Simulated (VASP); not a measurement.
**Mg3ZnO4: single point with PBE**

Mg3ZnO4:

```
Mg Zn O
1.0
     3.02388    0.00000    0.00000
     0.00000    3.02388    0.00000
     0.00000    0.00000    8.54467
Mg Zn O
3 1 4
Cartesian
  1.5119 1.5119 6.4126
  0.0000 0.0000 4.2723
  1.5119 1.5119 2.1321
  0.0000 0.0000 0.0000
  0.0000 0.0000 2.1603
  1.5119 1.5119 0.0000
  0.0000 0.0000 6.3844
  1.5119 1.5119 4.2723
```

The cell comes from a database or a generator and needn't be the stable form of this composition.

```yaml
Program: VASP 6.6.1
Task: single point
Functional: PBE
Potentials_or_basis: VASP PAW PBE potentials, release 64 (Mg, Zn, O)
Cutoff: 520 eV
k_mesh: 10 × 10 × 4
Occupations: gaussian, width 0.05 eV
Spin: no spin polarisation
Dipole_correction: no
Further_INCAR_settings: ALGO = Fast; EDIFF = 1e-06; NBANDS = 31
```

```
Pressure               : -0.3 GPa
Largest force          : 0.038 eV/Å
Band gap on the k mesh : 2.45 eV, indirect (least direct gap 3.29 eV)
```

Forces in eV/Å, atoms in the order of the input:
```
Mg   0.000  0.000 -0.003
Mg   0.000  0.000  0.000
Mg   0.000  0.000  0.003
Zn   0.000  0.000  0.000
O    0.000  0.000  0.038
O    0.000  0.000  0.000
O    0.000  0.000 -0.038
O    0.000  0.000  0.000
```

Levels at points of the mesh, in eV from the valence-band top:
| k point | band 17 | band 18 | band 19 | band 20 | band 21 | band 22 | band 23 | band 24 | band 25 | band 26 |
| --- | --- | --- | --- | --- | --- | --- | --- | --- | --- | --- |
| (0.00, 0.00, 0.00) | -1.41 | -1.41 | -0.90 | -0.84 | -0.84 | 2.45 | 5.83 | 6.73 | 8.16 | 8.70 |
| (0.50, 0.00, 0.00) | -1.42 | -1.33 | -1.30 | -0.50 | 0.00 | 6.16 | 6.56 | 7.56 | 8.05 | 9.93 |
| (0.50, 0.50, 0.00) | -2.31 | -2.17 | -2.17 | -2.17 | -2.10 | 5.20 | 8.73 | 8.98 | 8.98 | 10.13 |
| (0.00, 0.00, 0.50) | -1.80 | -1.23 | -1.23 | -0.90 | -0.90 | 3.25 | 4.72 | 7.25 | 8.44 | 8.82 |
| (0.50, 0.00, 0.50) | -1.45 | -1.33 | -1.30 | -0.86 | 0.00 | 6.44 | 7.09 | 7.10 | 7.65 | 9.34 |
| (0.50, 0.50, 0.50) | -2.51 | -2.34 | -2.34 | -2.20 | -2.02 | 5.39 | 9.08 | 9.08 | 9.55 | 9.57 |

It took 61 s on 1 thread of Intel(R) Xeon(R) 6975P-C (Granite Rapids) (shared host), peak memory 0.27 GiB.

A k mesh can miss the band edges. As with any semilocal functional, this PBE gap is likely too small.
